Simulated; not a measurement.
**Si7Ge: tests of the settings**

The task here is to estimate one member of a computed series from the others.

Computed with an electronic-structure code (DFT PBE, scalar-relativistic, plane waves, PAW for the base; runs at other levels say so in their headings and inputs, unless a step's input says otherwise).

1 further run of the same task is left out (set aside as unsound or not needed).

### Starting point

Symmetry: P-43m, No. 215, cubic system. The conventional cell has a = 5.465 Å, b = 5.465 Å, c = 5.465 Å, α = 90.00°, β = 90.00°, γ = 90.00°. Around Si (site symmetry 3m) lie 3 Si at 2.36 Å and 1 Ge at 2.39 Å. Si (site symmetry -42m) has 4 Si at 2.36 Å in its first shell of neighbours. Around Ge (site symmetry -43m) lie 4 Si at 2.39 Å.

As a file:

```xyz
8
Lattice="5.4654 0.0000 0.0000 0.0000 5.4654 0.0000 0.0000 0.0000 5.4654" Properties=species:S:1:pos:R:3 pbc="T T T"
Si    1.3806    1.3806    1.3806
Si    0.0000    2.7327    2.7327
Si    2.7327    2.7327    0.0000
Si    2.7327    0.0000    2.7327
Si    4.0848    1.3806    4.0848
Si    4.0848    4.0848    1.3806
Si    1.3806    4.0848    4.0848
Ge    0.0000    0.0000    0.0000
```

The structure comes from the Materials Project (structure only); it is used as listed.

### The base input

The input, input.yaml:

```yaml
crystal:
  lattice:
    - [5.46539507, 0.0, 0.0]
    - [0.0, 5.46539507, 0.0]
    - [0.0, 0.0, 5.46539507]
  atoms:
    - { symbol: Si, position: [0.25261521, 0.25261521, 0.25261521] }
    - { symbol: Si, position: [0.0, 0.5, 0.5] }
    - { symbol: Si, position: [0.5, 0.5, 0.0] }
    - { symbol: Si, position: [0.5, 0.0, 0.5] }
    - { symbol: Si, position: [0.74738479, 0.25261521, 0.74738479] }
    - { symbol: Si, position: [0.74738479, 0.74738479, 0.25261521] }
    - { symbol: Si, position: [0.25261521, 0.74738479, 0.74738479] }
    - { symbol: Ge, position: [0.0, 0.0, 0.0] }
basis:
  ecutwfc: 420
kpoints:
  mp_grid: { grid: [8, 8, 8] }
hamiltonian:
  xc: pbe
scf:
  occupations: { method: gaussian, width: 0.02 }
output:
  forces: true
  stress: true
  eigenvalues: true
  populations: true
```

Its results, from an earlier run: -1093.1970 eV/atom at zero smearing, pressure 1.73 GPa, largest force 0.048 eV/Å, gap on the mesh 0.40 eV, in 6 SCF cycles and 20 s.

The first run:

The input, input.yaml:

```yaml
crystal:
  lattice:
    - [5.46539507, 0.0, 0.0]
    - [0.0, 5.46539507, 0.0]
    - [0.0, 0.0, 5.46539507]
  atoms:
    - { symbol: Si, position: [0.25261521, 0.25261521, 0.25261521] }
    - { symbol: Si, position: [0.0, 0.5, 0.5] }
    - { symbol: Si, position: [0.5, 0.5, 0.0] }
    - { symbol: Si, position: [0.5, 0.0, 0.5] }
    - { symbol: Si, position: [0.74738479, 0.25261521, 0.74738479] }
    - { symbol: Si, position: [0.74738479, 0.74738479, 0.25261521] }
    - { symbol: Si, position: [0.25261521, 0.74738479, 0.74738479] }
    - { symbol: Ge, position: [0.0, 0.0, 0.0] }
basis:
  ecutwfc: 420
kpoints:
  mp_grid: { grid: [8, 8, 8] }
hamiltonian:
  xc: lda
scf:
  occupations: { method: gaussian, width: 0.02 }
output:
  forces: true
  stress: true
  eigenvalues: true
```

On the command line:

```sh
$ dft run input.yaml --threads 2 --pin off --max-ram 5120MiB --backend cpu --events-out ev --progress --plain --runs-dir out
```

Among the steps run: Functional set to LDA; Functional set to PBEsol; Functional: r2SCAN.

One of the session's tables, all rows but one given; the rest of the session is left out.

It belongs to the step «What the functional changes». 

```
functional  gap on the mesh (eV)  largest force (eV/Å)
       PBE                  0.40                 0.048
       LDA                  0.29                 0.029
    PBEsol                     ?                     ?
    r2SCAN                  0.58                 0.028
```

Q: Estimate the row for PBEsol from the others.

**Answer.** gap on the mesh (eV): 0.28; largest force (eV/Å): 0.003. In the column «gap on the mesh (eV)» it is the lowest.

Wall times with 8 atoms in the input, where recorded: PBEsol single point, 17 s; LDA single point, 17 s; PBE single point, 21 s; r2SCAN single point, 26 s; PBE single point with spin-orbit coupling, 1.9 min. They ran on 2 threads of AMD EPYC (Zen 3) or Intel Xeon at 2.5 GHz (Skylake/Cascade Lake). The times give a sense of scale, and aren't a controlled comparison. The hosts were shared with other jobs. The program was a development build.
